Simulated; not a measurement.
**CdO (Fm-3m): a single-point run**

The task is a single-point run on CdO (Fm-3m). The structure is shown as the input types it.

Method: DFT PBE, scalar-relativistic, plane waves, PAW.

## 1. The structure to begin with

Symmetry: Fm-3m, No. 225, cubic system. Conventional cell: a = 4.768 Å, b = 4.768 Å, c = 4.768 Å, α = 90.00°, β = 90.00°, γ = 90.00°. Cd (site symmetry m-3m) is surrounded by 6 O at 2.38 Å. O (site symmetry m-3m) has 6 Cd at 2.38 Å in its first shell of neighbours.

Structure file:

```
CELL_PARAMETERS angstrom
0.00000 2.38381 2.38381
2.38381 0.00000 2.38381
2.38381 2.38381 0.00000
ATOMIC_POSITIONS crystal
Cd 0.00000 0.00000 0.00000
O 0.50000 0.50000 0.50000
```

## 2. The run

The input, input.yaml:

```yaml
crystal:
  lattice:
    - [0.0, 2.3838145603, 2.3838145603]
    - [2.3838145603, 0.0, 2.3838145603]
    - [2.3838145603, 2.3838145603, 0.0]
  atoms:
    - { symbol: Cd, position: [0.0, 0.0, 0.0] }
    - { symbol: O, position: [0.5, 0.5, 0.5] }
basis:
  ecutwfc: 420
  ecutrho_ratio: 4
kpoints:
  mp_grid: { grid: [1, 1, 1] }
hamiltonian:
  xc: pbe
scf:
  occupations: { method: gaussian, width: 0.05 }
  max_iter: 100
output:
  forces: true
  stress: true
```

Started as:

```bash
$ dft run input.yaml --threads 4 --pin off --max-ram 7168MiB --backend cpu --events-out ev --progress --plain --runs-dir out
```

What happens when this is run?

This run ends as converged. Convergence says nothing about whether the input makes sense.

In the input, kpoints.mp_grid.grid is [1, 1, 1]. One k-point can't sample the Brillouin zone of so small a cell.

Run again and compare: set kpoints.mp_grid.grid to [12, 12, 12].

One of the runs behind this, the PBE single point (2 atoms in its input), took 0.56 s on 4 threads of Arm Neoverse V2, with a peak memory of 0.3 GiB. The host was shared with other jobs. The program was a development build.
